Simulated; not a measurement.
A crystal relaxed with r2SCAN in a plane-wave code has space group I-43m (No. 217) and a = 6.972 Å.

```tsv
atom	site	x	y	z
Na	6b	0.5000	0.0000	0.0000
P	2a	0.0000	0.0000	0.0000
Xx	8c	0.8294	0.1706	0.1706
```

The r2SCAN gap is direct at H: 2.69 eV. With HSE06 the gap is 3.39 eV and direct, at H. With PBE the gap is 2.29 eV and direct, at H. Meshes: r2SCAN 6×6×6, HSE06 4×4×4, PBE 6×6×6. r2SCAN's ε∞ is 3.9 in all directions.

Problem. Which element is Xx?
A. O
B. Te
C. S
D. Se

Solution. C. Xx is S: Na3PS4 (I-43m) from a database structure. Na is surrounded by 4 S at 2.85 Å; P is surrounded by 4 S at 2.06 Å; S is surrounded by 1 P at 2.06 Å and 3 Na at 2.85 Å.

Spin-unpolarised throughout; all numbers are computed.

The meshes of the hybrids are coarse, so their gaps aren't converged to the digits shown.

Run times: 7 timed runs behind this (inputs of 8 atoms) needed 4.9 to 50 s of wall time each (median 13 s), on 4 threads of Arm Neoverse V2. The hosts were shared with other jobs. The program was a development build.
